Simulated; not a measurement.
# Debugging a calculation of TiCo2

Intended: TiCo2, PBEsol, plane waves and PAW. The input:

```yaml
crystal:
  lattice:
    - [0.0, 3.352, 3.352]
    - [3.352, 0.0, 3.352]
    - [3.352, 3.352, 0.0]
  atoms:
    - { symbol: Ti, position: [0.5, 0.5, 0.5], spin: -0.1 }
    - { symbol: Ti, position: [0.75, 0.75, 0.75], spin: -0.1 }
    - { symbol: Co, position: [0.125, 0.125, 0.125], spin: 0.1 }
    - { symbol: Co, position: [0.625, 0.125, 0.125], spin: 0.1 }
    - { symbol: Co, position: [0.125, 0.125, 0.625], spin: 0.1 }
    - { symbol: Co, position: [0.125, 0.625, 0.125], spin: 0.1 }
basis:
  ecutwfc: 420
kpoints:
  mp_grid: { grid: [10, 10, 10] }
hamiltonian:
  xc: pbesol
scf:
  occupations: { method: gaussian, width: 0.1 }
  lower_state_search: "off"
output:
  forces: true
  stress: true
  eigenvalues: true
  populations: true
magnetization:
  spin_polarized: true
```

Command:

```bash
dft run input.yaml --threads 1 --pin off --max-ram 2560MiB --backend cpu --events-out ev --progress --plain --runs-dir out
```

Output, shortened (HF is the Harris–Foulkes energy, dr2 the density residual in eV):

```text
k-points: 47 of 1000
PAW frozen core: Ti, regenerated for the run's functional, and the local potential with it (the file was generated under x = pbe(κ = 0.804, μ = 0.2195), c = pbe(β = 0.0667))
PAW frozen core: Co, regenerated for the run's functional, and the local potential with it (the file was generated under x = pbe(κ = 0.804, μ = 0.2195), c = pbe(β = 0.0667))
Initial density: superposition of atomic densities
Starting moments: Σ|m| = 0.6 μB on 6 of 6 sites
SCF iter   1: HF=-25326.027222 eV  Δρ=8.63e-2 (↑7.91e-2 ↓8.63e-2) dr2=3.84e1  dr2_m=1.21e-2  M=0.245 μB ∫|m|=0.342 μB
spin=Collinear: Kerker preconditioning applied to the charge; magnetization (m = ρ↑ − ρ↓) channel mixes plain (no charge-response kernel on spin).
SCF iter   2: HF=-25323.415308 eV  Δρ=8.55e-2 (↑8.45e-2 ↓8.55e-2) dr2=1.18e1  dr2_m=2.68e-3  M=0.250 μB ∫|m|=0.451 μB
SCF iter   3: HF=-25322.417438 eV  Δρ=3.34e-2 (↑3.02e-2 ↓3.34e-2) dr2=7.24e0  dr2_m=2.52e-3  M=0.236 μB ∫|m|=0.389 μB
SCF iter   4: HF=-25322.117357 eV  Δρ=5.44e-2 (↑5.25e-2 ↓5.44e-2) dr2=1.04e1  dr2_m=1.90e-3  M=0.258 μB ∫|m|=0.496 μB
   ...
SCF iter  36: F=-25321.662091 eV  HF=-25321.662091 eV  Δρ=1.89e-6 (↑1.58e-6 ↓1.89e-6) dr2=5.36e-9  dr2_m=1.67e-10  M=0.000 μB ∫|m|=0.000 μB
SCF iter  37: F=-25321.662091 eV  HF=-25321.662091 eV  Δρ=1.52e-6 (↑1.52e-6 ↓1.01e-6) dr2=3.60e-9  dr2_m=1.57e-10  M=-0.000 μB ∫|m|=0.000 μB
SCF iter  38: F=-25321.662091 eV  HF=-25321.662091 eV  Δρ=8.38e-7 (↑8.38e-7 ↓6.10e-7) dr2=1.52e-9  dr2_m=3.95e-11  M=-0.000 μB ∫|m|=0.000 μB
WARN: the starting moments were not kept: the SCF closed with an absolute magnetisation of 1.4e-4 μB, where they sum to 0.6 μB in size (6 sites). That is at most 0.1 of that sum. Measured as dr2_m measures the in/out step, that magnetisation stands 7.6e-9 eV from none, at or under the dr2_threshold of 1.0e-7 eV: it is no larger than a step whose dr2_m would equal this threshold. The system may hold no moment …
The SCF converged. Along the directions that its mixing steps explored, a Ritz value of the dielectric operator 1 − χ₀K read negative at each of the last 4 readings (its real part and the size of its imaginary part sum to between -0.045 and -0.044).
SCF 1 converged in 38 iterations: F = -25321.662091 eV  dr2 = 1.52e-9
No search for a lower state was made along the close's negative reading: the deck asks for none (scf.lower_state_search: off) (following: asked_to_warn; scf.lower_state_search in the input reference).
SCF converged after 38 iterations
Magnetization: -0.0001 μB (46.0000 up, 46.0000 down)
Absolute magnetization: 0.0001 μB (∫|ρ↑−ρ↓|, with the PAW one-centre terms)
Per-site moments (μB) at R_I (Å): [(1.3982e-5, 1.1464), (1.3982e-5, 1.1464), (-2.6178e-5, 0.9777), (-2.6178e-5, 0.9777), (-2.6178e-5, 0.9777), (-2.6178e-5, 0.9777)]
Free energy (F): -25321.662091 eV
E sigma→0 (E₀):  -25321.639346 eV
Entropy (-TS):   -0.045490 eV (-7.582 meV/atom)
Fermi energy:    16.845360 eV
--- Forces (eV/Å), atoms counted from 1 ---
  atom   1  Ti    -0.00000000     0.00000000     0.00000000
  atom   2  Ti    -0.00000000     0.00000000     0.00000000
  atom   3  Co    -0.00000000     0.00000000     0.00000000
  atom   4  Co    -0.00000000    -0.00000000    -0.00000000
  atom   5  Co    -0.00000000    -0.00000000    -0.00000000
  atom   6  Co    -0.00000000    -0.00000000     0.00000000
--- Stress (GPa, compression-positive) ---
      -13.599121      -0.000000       0.000000
        0.000000     -13.599121      -0.000000
       -0.000000      -0.000000     -13.599121
  P = ⅓ Tr σ = -13.5991 GPa (-135.991 kbar)
```

Problem. The run finished without an error. What is wrong all the same?

Solution. The fault is starting moments far too small. From so small a seed the loop ended on another magnetic state. The cure is moments near the expected size.

The change to the input:

```diff
 crystal:
   atoms:
-    - { symbol: Ti, position: [0.5, 0.5, 0.5], spin: -0.1 }
-    - { symbol: Ti, position: [0.75, 0.75, 0.75], spin: -0.1 }
-    - { symbol: Co, position: [0.125, 0.125, 0.125], spin: 0.1 }
-    - { symbol: Co, position: [0.625, 0.125, 0.125], spin: 0.1 }
-    - { symbol: Co, position: [0.125, 0.125, 0.625], spin: 0.1 }
-    - { symbol: Co, position: [0.125, 0.625, 0.125], spin: 0.1 }
+    - { symbol: Ti, position: [0.5, 0.5, 0.5], spin: -0.33 }
+    - { symbol: Ti, position: [0.75, 0.75, 0.75], spin: -0.33 }
+    - { symbol: Co, position: [0.125, 0.125, 0.125], spin: 0.85 }
+    - { symbol: Co, position: [0.625, 0.125, 0.125], spin: 0.85 }
+    - { symbol: Co, position: [0.125, 0.125, 0.625], spin: 0.85 }
+    - { symbol: Co, position: [0.125, 0.625, 0.125], spin: 0.85 }
 scf:
-  lower_state_search: "off"
```

The mended run converges, with a pressure of -11.67 GPa, no gap, site moments (μB) Ti -0.28 (×2), Co +0.74 (×4). The faulty run's energy lay 2.85 meV per atom higher. The faulty run also carried warnings: seeded moment not kept.

The mended run took 23 s on 1 thread of Intel(R) Xeon(R) 6975P-C (Granite Rapids), on a shared host, peak memory 0.67 GiB.